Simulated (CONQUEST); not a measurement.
Crystal: ZnNi.

```xyz
2
Lattice="2.7542 0.0000 0.0000 0.0000 2.7542 0.0000 0.0000 0.0000 3.2140" Properties=species:S:1:pos:R:3 pbc="T T T"
Zn    1.3771    1.3771    1.6070
Ni    0.0000    0.0000    0.0000
```

- Program: CONQUEST 1.3
- Task: single point
- Functional: PBE
- Potentials or basis: PseudoDojo NC PBE, DZP, grid cutoff 150 Ha
- k mesh: 10 × 10 × 8
- Occupations: fermi-dirac, width 0.05 eV
- Spin: collinear spin, ferromagnetic start
- Starting moments: [0.0, 1.0] μB

On this cell: pressure 1.7 GPa; largest force under 0.003 eV/Å; net moment 0.00 μB per cell; band gap on the k mesh none (metal or under the smearing width).

The same run follows on a disturbed copy (atoms moved at random, drawn with an rms of 0.05 Å):

```
Zn Ni
1.0
     2.75418    0.00000    0.00000
     0.00000    2.75418    0.00000
     0.00000    0.00000    3.21400
Zn Ni
1 1
Cartesian
  1.3744 1.3372 1.6256
  2.7157 0.0090 0.0256
```

What changes?

The energy (extrapolated to zero smearing) moves by +4.3 meV/atom; pressure 2.0 GPa; largest force 0.336 eV/Å; net moment 0.00 μB per cell; band gap on the k mesh none (metal or under the smearing width).

Forces in eV/Å, atoms in the order of the input:
```
Zn  -0.194  0.255  0.081
Ni   0.189 -0.276 -0.034
```

Stress tensor (GPa, compression positive):
```
 1.23 -0.11 -0.03
-0.11  1.44  0.04
-0.03  0.04  3.27
```

The forces don't sum to zero, so they hold noise of the program's grid.

Caveats: the basis of atomic orbitals isn't converged, which shifts pressures, moduli and gaps.

Of two timed runs behind this (PBE single point), the shorter needed 4.2 min of wall time and the longer 4.3 min, on one thread of Intel Xeon Platinum 8488C (Sapphire Rapids). Launch command: `OMP_NUM_THREADS=1 Conquest`. The hosts were shared with other jobs, which can slow a run.
